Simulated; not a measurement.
MnSe:

```
Se Mn
1.0
     0.00000    2.91000    2.91000
     2.91000    0.00000    2.91000
     2.91000    2.91000    0.00000
Se Mn
1 1
Direct
  0.75000 0.75000 0.75000
  0.00000 0.00000 0.00000
```

Base run:

```yaml
Program: an electronic-structure code
Functional: PBE
Potentials_or_basis: built-in PAW
Cutoff: "420 eV (not typed: the program's choice for these potentials)"
k_mesh: 7 × 7 × 7
Occupations: fermi-dirac, width 0.05 eV
Spin: collinear spin, ferromagnetic start
Starting_moments: "[0.0, 8.0] μB"
Fixed_moment: 8 μB
```

Its results: pressure 29.1 GPa; site moments Se +1.08; Mn +4.76 μB.

Question: The run is repeated on the same cell with these changes: fixed moment from 8 μB to 1 μB; moments at the start from [0.0, 8.0] to [0.0, 1.0]. What comes out?

Answer: Pressure -9.5 GPa; site moments Se -0.08; Mn +0.94 μB.

Caveats: the total moment is fixed, so each spin has its own Fermi level; a cell with one magnetic atom can't hold antiferromagnetic order, which such compounds often take; the thresholds are loose for stress; the pressure on the cell as given is tens of GPa (some runs).

Of two timed runs behind this (PBE single point; inputs of 2 atoms), the shorter took 4.6 s of wall time and the longer 18 s, on 2 threads of AMD EPYC 7R43 (Zen 3). The hosts were shared, and the program was a development build.
